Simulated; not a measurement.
# Point defect: Sn on a Ga site in GaAs

Theory: DFT LDA, scalar-relativistic, plane waves, PAW. (420 eV cutoff, 3×3×3 k-mesh, Gaussian smearing of 0.02 eV, collinear spin in charge 0 alone)

Host crystal, relaxed:

```cif
data_structure
_symmetry_space_group_name_H-M 'P 1'
_symmetry_Int_Tables_number 1
_cell_length_a 3.9622
_cell_length_b 3.9622
_cell_length_c 3.9622
_cell_angle_alpha 60.000
_cell_angle_beta 60.000
_cell_angle_gamma 60.000
_cell_volume 43.98
loop_
_atom_site_label
_atom_site_type_symbol
_atom_site_fract_x
_atom_site_fract_y
_atom_site_fract_z
_atom_site_occupancy
Ga1 Ga 0.00000 0.00000 0.00000 1
As1 As 0.75000 0.75000 0.75000 1
```

Supercell of 32 atoms, rows in host cell vectors: 1 1 -3; -3 1 1; 1 1 1. Atoms relax at the host's cell from a start displaced at random by 0.06 Å near the defect, so other minima may exist. The cell is small, so energies carry finite-size errors of tenths of an eV. The host's Kohn–Sham gap is 0.49 eV. Charged cells are corrected for image charges with the computed static dielectric tensor (mean 15.8) and aligned with the host's potential at far atoms (alignment terms reach 0.21 eV; the program doubts the alignment in some charges, where it is up to 0.21 eV). No band-filling term is added, and the Fermi level counts from the host's valence band top.

Starting moments were lost in some runs.

Defect: Sn on a Ga site at (0.000, 0.000, 0.000) of the host cell.

Does the neutral defect carry a moment, and how do its surroundings relax?

It adds no moment. The nearest neighbours before are 4 As at 2.43 Å; after relaxation the atoms near the site are 4 As at 2.59 Å; the largest move is 0.16 Å.

Charges +1, 0 were computed. Which is stable where in the gap?

Among the charges computed the stable one is +1 at the valence band top and stays so across the gap. In charge 0 the extra carrier would gain by moving to a band edge of the host, so it isn't bound in the gap. In charge 0 the cell has partly filled bands: a level of the defect may be part filled, the carrier may sit in the host's bands, or levels may cross between the k points, so transitions that involve it are doubtful. Levels between neighbouring charges: (+1/0) 0.91 eV.

Cost: 3 runs of about 100 core-minutes in all, on Intel Xeon Processor @ 2.70GHz (shared hosts).